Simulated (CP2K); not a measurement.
A run of CP2K 2026.2 is set up as follows.

The input alpt3_charges.inp:

```
&GLOBAL
  PROJECT alpt3_charges
  RUN_TYPE ENERGY_FORCE
  PRINT_LEVEL LOW
&END GLOBAL
&FORCE_EVAL
  METHOD QS
  STRESS_TENSOR ANALYTICAL
  &DFT
    BASIS_SET_FILE_NAME BASIS_MOLOPT_UZH
    POTENTIAL_FILE_NAME POTENTIAL_UZH
    &MGRID
      CUTOFF 675
      REL_CUTOFF 60
      NGRIDS 5
    &END MGRID
    &QS
      METHOD GPW
      EPS_DEFAULT 1.0E-10
    &END QS
    &KPOINTS
      SCHEME MONKHORST-PACK 7 7 7
      GAMMA_CENTERED T
      SYMMETRY T
      SYMMETRY_BACKEND SPGLIB
    &END KPOINTS
    &SCF
      SCF_GUESS ATOMIC
      EPS_SCF 1.0E-6
      MAX_SCF 100
      ADDED_MOS 23
      CHOLESKY OFF
      EPS_EIGVAL 1.0E-7
      &DIAGONALIZATION ON
        ALGORITHM STANDARD
      &END DIAGONALIZATION
      &MIXING ON
        METHOD BROYDEN_MIXING
        ALPHA 0.4
        BETA 1.5
        NBUFFER 8
      &END MIXING
      &SMEAR ON
        METHOD FERMI_DIRAC
        ELECTRONIC_TEMPERATURE [K] 580.226
      &END SMEAR
    &END SCF
    &XC
      &XC_FUNCTIONAL
        &GGA_X_PBE
        &END GGA_X_PBE
        &GGA_C_PBE
        &END GGA_C_PBE
      &END XC_FUNCTIONAL
    &END XC
    &PRINT
      &KPOINTS ON
      &END KPOINTS
      &MULLIKEN ON
      &END MULLIKEN
      &MO ON
        ENERGIES T
        OCCUPATION_NUMBERS T
        &EACH
          QS_SCF 0
        &END EACH
        ADD_LAST NUMERIC
      &END MO
      &LOWDIN ON
      &END LOWDIN
      &HIRSHFELD ON
        SHAPE_FUNCTION DENSITY
      &END HIRSHFELD
      &VORONOI ON
        VORONOI_RADII UNITY
      &END VORONOI
    &END PRINT
  &END DFT
  &SUBSYS
    &CELL
      ABC 3.8899317400 3.8899317400 3.8899317400
      ALPHA_BETA_GAMMA 90.0000000000 90.0000000000 90.0000000000
      PERIODIC XYZ
    &END CELL
    &COORD
      SCALED
      Pt  0.5000000000 0.0000000000 0.5000000000
      Pt  0.5000000000 0.5000000000 0.0000000000
      Pt  0.0000000000 0.5000000000 0.5000000000
      Al  0.0000000000 0.0000000000 0.0000000000
    &END COORD
    &KIND Pt
      BASIS_SET TZVP-MOLOPT-PBE-GTH-q18
      POTENTIAL GTH-PBE-q18
    &END KIND
    &KIND Al
      BASIS_SET TZVP-MOLOPT-PBE-GTH-q3
      POTENTIAL GTH-PBE-q3
    &END KIND
    &PRINT
      &ATOMIC_COORDINATES ON
      &END ATOMIC_COORDINATES
      &CELL ON
      &END CELL
    &END PRINT
  &END SUBSYS
  &PRINT
    &FORCES ON
    &END FORCES
    &STRESS_TENSOR ON
    &END STRESS_TENSOR
  &END PRINT
&END FORCE_EVAL
```

Potentials or basis: POTENTIAL_UZH Pt GTH-PBE-q18, Al GTH-PBE-q3; TZVP-MOLOPT-PBE-GTH basis.

Command:

```console
$ OMP_NUM_THREADS=1 cp2k.psmp -i alpt3_charges.inp -o alpt3_charges.out
```

Task: Predict the Mulliken charges.

Result: Pt -0.09; Al +0.28 e.

Task: Predict the Hirshfeld charges.

Result: Pt +0.01; Al -0.03 e.

Task: Estimate the pressure.

Result: 5.0 GPa.

Caveat: the basis of atomic orbitals isn't converged, which shifts pressures, moduli and gaps. The run has no spin-orbit coupling, so splittings on Pt are missing.

Time and hardware: the CP2K run behind this (4 atoms in its input) took 67 s on one thread of Arm Neoverse V2. The host was shared with other jobs.
